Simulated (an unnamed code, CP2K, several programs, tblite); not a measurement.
Energy against volume for a 10-atom cell of NaTaO₃ started from a crystallographic database, at fixed shape and fractional coordinates, computed by several methods (PBE and r2SCAN, where shown, with plane waves in the unnamed code); the cell shown is that of r2SCAN. With free coordinates or axes held, a curve is too stiff, and on another method's shape its minimum isn't the method's own volume. The symmetry is P4/mbm (No. 127, tetragonal); conventional cell a = 5.480 Å, c = 3.955 Å, 11.87 Å³ an atom. Na has 8 O at 2.50–2.74 Å; Ta has 6 O at 1.98 Å; O has 2 Ta at 1.98 Å and 4 Na at 2.74 Å; O has 2 Ta at 1.98 Å and 2 Na at 2.50 Å. No spin polarisation and no zero-point or thermal motion. Energies count from each curve's lowest point; fits are third-order Birch-Murnaghan.

```cif
data_structure
_symmetry_space_group_name_H-M 'P4/mbm'
_symmetry_Int_Tables_number 127
_cell_length_a 5.4798
_cell_length_b 5.4798
_cell_length_c 3.9545
_cell_angle_alpha 90.000
_cell_angle_beta 90.000
_cell_angle_gamma 90.000
_cell_volume 118.75
loop_
_atom_site_label
_atom_site_type_symbol
_atom_site_symmetry_multiplicity
_atom_site_Wyckoff_symbol
_atom_site_fract_x
_atom_site_fract_y
_atom_site_fract_z
_atom_site_occupancy
Na1 Na 2 c 0.00000 0.50000 0.50000 1
Ta1 Ta 2 a 0.00000 0.00000 0.00000 1
O1 O 2 b 0.00000 0.00000 0.50000 1
O2 O 4 g 0.30159 0.80159 0.00000 1
```

PBE/DZVP (CP2K), on the shape of the cell shown:
```
V (Å³/atom)  E (meV/atom)
     10.450        149.64
     11.162         36.31
     11.875          0.00
     12.587         20.67
     13.300         82.15
```
V₀ = 11.94 Å³ an atom and B₀ = 205 GPa.

PBE, on the shape of its own relaxed cell:

| V (Å³/atom) | E (meV/atom) |
| --- | --- |
| 11.513 | 30.53 |
| 11.880 | 7.22 |
| 12.248 | 0.00 |
| 12.615 | 6.47 |
| 12.983 | 24.51 |

V₀ = 12.25 Å³ an atom and B₀ = 198 GPa.

**Question.** PBE/SZV (CP2K), on the shape of the cell shown, gives
```
V (Å³/atom)  E (meV/atom)
     10.450        206.96
     11.162         61.57
     11.875          0.00
     12.587          0.03
     13.300         43.93
```
What equilibrium volume and bulk modulus follow?

**Answer.** V₀ = 12.23 Å³ an atom and B₀ = 199 GPa.

GFN1-xTB (tblite), on the shape of the cell shown, as a cluster of 120 atoms at the zone centre:
```tsv
V (Å³/atom)	E (meV/atom)
10.450	0.00
11.162	186.12
11.875	326.80
12.587	434.19
13.300	521.90
```
The lowest point is an end point, so the minimum isn't bracketed.

r2SCAN, on the shape of its own relaxed cell:
```tsv
V (Å³/atom)	E (meV/atom)
11.162	32.73
11.519	7.77
11.875	0.00
12.231	6.89
12.587	26.28
```
V₀ = 11.88 Å³ an atom and B₀ = 219 GPa.

Wall time of the runs, where recorded: PBE single point in the unnamed code (5 runs, 10 atoms), 3.9 to 4.3 s each on 2 threads; r2SCAN single point in the unnamed code (5 runs, 10 atoms), 9.6 to 14 s each on 2 threads. They ran on Arm Neoverse V1. The hosts were shared, and the unnamed code was a development build.
